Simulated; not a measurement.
# CdTe: from supercell energies to defect levels (Au on the Cd site)

All numbers below come from DFT PBE, scalar-relativistic, plane waves, PAW. Run with 420 eV cutoff, 2×2×2 k-mesh, shifted by half a step, Gaussian smearing of 0.01 eV, collinear spin in charge 0 alone.

Host crystal, relaxed:

```cif
data_structure
_symmetry_space_group_name_H-M 'P 1'
_symmetry_Int_Tables_number 1
_cell_length_a 4.6805
_cell_length_b 4.6805
_cell_length_c 4.6805
_cell_angle_alpha 60.000
_cell_angle_beta 60.000
_cell_angle_gamma 60.000
_cell_volume 72.51
loop_
_atom_site_label
_atom_site_type_symbol
_atom_site_fract_x
_atom_site_fract_y
_atom_site_fract_z
_atom_site_occupancy
Cd1 Cd 0.00000 0.00000 0.00000 1
Te1 Te 0.75000 0.75000 0.75000 1
```

The Au on the Cd site was set at (0.000, 0.000, 0.000) of the host cell, in a supercell of 32 sites (1160 Å³), relaxed at fixed cell in each charge q, from a start with the atoms near it displaced at random. The host's Kohn–Sham gap is 0.58 eV and its static dielectric constant 12.6 (mean). For each charge: the supercell's free energy over the neutral one with q electrons exchanged at the valence band top, F(q) − F(0) + qE_v; the image-charge term; and the term that aligns the potential far from the defect with the host's.

Spin-orbit coupling is left out, which matters for the bands and energies of heavy elements.

```json
{"q": "0", "F(q) − F(0) + qE_v (eV)": "0.000", "image charge (eV)": "0.000", "alignment (eV)": "0.000"}
{"q": "-1", "F(q) − F(0) + qE_v (eV)": "0.034", "image charge (eV)": "0.157", "alignment (eV)": "-0.014"}
```

Task: Add the terms and find the levels between neighbouring charges, ε(q/q′) = [A(q′) − A(q)]/(q − q′), with and without the two corrections.

Result: A(q): 0.000 eV for 0, 0.177 eV for -1.
```
 level corrected (eV over E_v) uncorrected (eV)
(0/-1)                     0.18              0.03
```

As a check, a point charge in a simple cubic cell of this volume has q²αe²/(2εL) = 0.154 q² eV (e² = 14.40 eV Å, α = 2.837, L = 10.51 Å); the shape of the real cell can change it somewhat. The term grows as q², so it pushes donor levels down and acceptor levels up. The program doubts the alignment for q = -1, so levels beside it are uncertain by about that term.

Task: Which of these charges is lowest with the Fermi level at the valence band top, at mid-gap and at the conduction band bottom?

Result: The line A(q) + qE_F that lies lowest gives the charge: 0 at E_F = 0.00 eV, -1 at E_F = 0.29 eV, -1 at E_F = 0.58 eV. In charge 0 the cell has partly filled levels, from a carrier spread over the host's bands, a defect level that the small cell broadens into a band, or a degenerate defect level, so the levels beside it are doubtful. Charges beyond those computed could lie lower near the band edges.

Task: The neutral defect forms at 1.60 eV with atoms taken from and returned to the elements. What are the formation energies at those three Fermi levels, and what share of sites would hold the defect at 1200 K with E_F at mid-gap, if the host still stood at that temperature?

Result: E_f = E_f(0) + A(q) + qE_F = 1.60, 1.48, 1.19 eV. In the dilute limit the share is exp(−E_f/k_BT) = exp(−1.484/0.1034) = 5.9×10⁻⁷, leaving out degeneracy and vibrational entropy. Both elements stand at their elemental potentials, a limit that the host or competing compounds often put out of reach. The small cell and the narrow Kohn–Sham gap leave errors of tenths of an eV or more, which change the share by orders of magnitude.

Cost: 3 runs of about 87 core-minutes in all, on Intel Xeon Processor @ 2.70GHz (shared hosts).